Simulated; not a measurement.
NbInS$_{2}$: how the energy converges with the cutoff

NbInS$_{2}$, P-6m2, a = 3.339 Å, c = 8.746 Å. The structure is a Materials Project entry; whether it is the stable form wasn't checked. The program: PBE, PAW, cutoff varied, Γ-centred 15×15×6 mesh on 4 atoms, Gaussian smearing 0.10 eV; no spin polarisation. Single points at one geometry, the cutoff alone changed; ΔE is the energy at zero smearing over the run at 600 eV (runs within 0.3 meV/atom of it are left out). The runs up to 350 eV lie under the cutoff recommended for these PAW datasets.

```tsv
cutoff (eV)	ΔE (meV/atom)
200	2752.00
250	355.73
300	30.94
350	2.40
420	?
```

Task: Assume ΔE falls exponentially with the cutoff, fit y = ln ΔE against x, the cutoff in eV, to the other rows, and predict the missing value.

Result: y = 7.920, 5.874, 3.432, 0.875. Means x = 275.0, y = 4.5252; Σ(Δx)² = 12500, ΣΔxΔy = -589.4; the slope is their ratio. y = 17.49 − 0.04715 x, a factor of ten per 49 eV. At 420 eV this gives ΔE = 0.10 meV/atom. The run gave 0.65, a ratio of 0.15. Between neighbouring rows the decay runs from a factor of ten per 45 eV to one per 123 eV, so one exponential is only a rough guide. The fast fall gives way to a slow tail, so a fit to low cutoffs promises convergence too early.

Time and hardware: 7 of the runs behind this (PBE single point; inputs of 4 atoms) took 2.4 to 8.8 s of wall time each (median 3.6 s), on 2 threads (processor not recorded). The program was a development build.
